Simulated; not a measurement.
## Structure relaxation of Li₃Pb

The calculation used DFT PBE, scalar-relativistic, plane waves, PAW. Cutoff 420 eV, Γ-centred k mesh, Gaussian smearing, no spin polarisation in the final step.

A relaxed cell is given with its space group left out.

```
Li Pb
1.0
     0.00000    3.35083    3.35083
     3.35083    0.00000    3.35083
     3.35083    3.35083    0.00000
Li Pb
3 1
Direct
  0.50000 0.50000 0.50000
  0.25000 0.25000 0.25000
  0.75000 0.75000 0.75000
  0.00000 0.00000 0.00000
```

Formation energies are uncorrected and refer to the elements' standard structures at the same level.

(1) What space group does it have?

(2) What is its formation energy per atom?

(3) Is it a metal?

## Answers

(1) Fm-3m (No. 225). Conventional cell: a = 6.702 Å. Li on Wyckoff site b (1 atom of the primitive cell) has 8 Li at 2.90 Å and 6 Pb at 3.35 Å; Li on Wyckoff site c (2 atoms of the primitive cell) has 4 Li at 2.90 Å, 4 Pb at 2.90 Å and 6 Li at 3.35 Å; Pb is coordinated by 8 Li at 2.90 Å and 6 Li at 3.35 Å.

(2) -0.33 eV/atom.

(3) Yes, bands cross the Fermi level on the 12×12×12 mesh.

The final run used a 12×12×12 mesh on its 4-atom cell and 0.10 eV smearing. The k mesh leaves about 4 meV/atom of noise in metals. Spin–orbit coupling is left out.

Cost: 2 runs of about 0.36 core-minutes in all, on Arm Neoverse V1 (shared hosts).